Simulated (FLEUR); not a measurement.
## ZrB: single point with PBEsol

Crystal: ZrB.

```
Zr B
1.0
     0.00000    2.32500    2.32500
     2.32500    0.00000    2.32500
     2.32500    2.32500    0.00000
Zr B
1 1
Direct
  0.00000 0.00000 0.00000
  0.50000 0.50000 0.50000
```

| Property | Result |
| --- | --- |
| Program | FLEUR MaX-R8.1 (later development tree) |
| Task | single point |
| Functional | PBEsol |
| Potentials or basis | all-electron |
| Basis | FLAPW |
| Kmax | 4.65 1/bohr |
| k mesh | 10 × 10 × 10 |
| Occupations | fermi-dirac, width 0.05 eV |
| Spin | no spin polarisation |

```
Band gap on the k mesh                                : none (metal or under the smearing width)
Valence electrons inside the program's atomic spheres : Zr 9.72; B 1.43 (radii Zr 2.39, B 1.55 bohr)
```

Levels at points of the mesh, in eV from the Fermi level:
```
           k point  band 6  band 7  band 8  band 9  band 10  band 11
(0.00, 0.00, 0.00)    1.90    1.90    1.90    3.71     3.71     3.85
(0.00, 0.00, 0.50)   -3.54   -1.41   -1.41    5.78     5.78     7.38
(0.00, 0.50, 0.50)   -1.15   -0.28    2.57    2.57     5.50     6.94
```

Core levels (eV from the Fermi level):
```
atom                                                                                                                             levels
1 Zr  1s1/2 -17797.2, 2s1/2 -2458.5, 2p1/2 -2250.3, 2p3/2 -2164.5, 3s1/2 -395.8, 3p1/2 -318.3, 3p3/2 -304.6, 3d3/2 -167.8, 3d5/2 -165.3
 2 B                                                                                                                       1s1/2 -170.4
```

It took 51 s on 1 thread of Arm Neoverse V1, with other jobs on the host, peak memory 0.07 GiB.
